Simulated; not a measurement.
# SrZnPF, a database entry at a rescaled volume

```
Sr F Zn P
1.0
     4.03970    0.00000    0.00000
     0.00000    4.03970    0.00000
     0.00000    0.00000    9.02961
Sr F Zn P
2 2 2 2
Direct
  0.25000 0.25000 0.34240
  0.75000 0.75000 0.65760
  0.25000 0.75000 0.50000
  0.75000 0.25000 0.50000
  0.25000 0.75000 0.00000
  0.75000 0.25000 0.00000
  0.75000 0.75000 0.16420
  0.25000 0.25000 0.83580
```

The numbers come from plane-wave PAW DFT: r2SCAN, no spin polarisation, 500 eV, 6×6×3 Γ-centred k points, gaussian occupations (width 0.0591 eV). Nothing was relaxed.

Q: Is it stable against the elements?

A: -2.12 eV an atom against the elements' usual phases (free molecules for gases, crystals otherwise, with no correction for O₂ or N₂), so it is bound against them; other compounds may still compete. Relaxing would lower it.

Q: Which atom feels the largest force, and which way?

A: The largest is on P8 (and as large on other atoms): 0.35 eV/Å, components (0.00, 0.00, 0.35). It makes 54° with the line to a nearest neighbour, Zn5 at 2.51 Å.

Q: Metal or insulator? Give the gap.

A: The gap is 1.23 eV, direct at the points sampled.

Q: Is the cell too large or too small?

A: The pressure is -1.4 GPa (compression positive), so with the atoms held at these fractions the cell would first shrink.

Origin: a database entry at a rescaled volume.

Run time: the run behind this (8 atoms in its input) took 84 s of wall time on one thread (processor not recorded). The program was a development build.
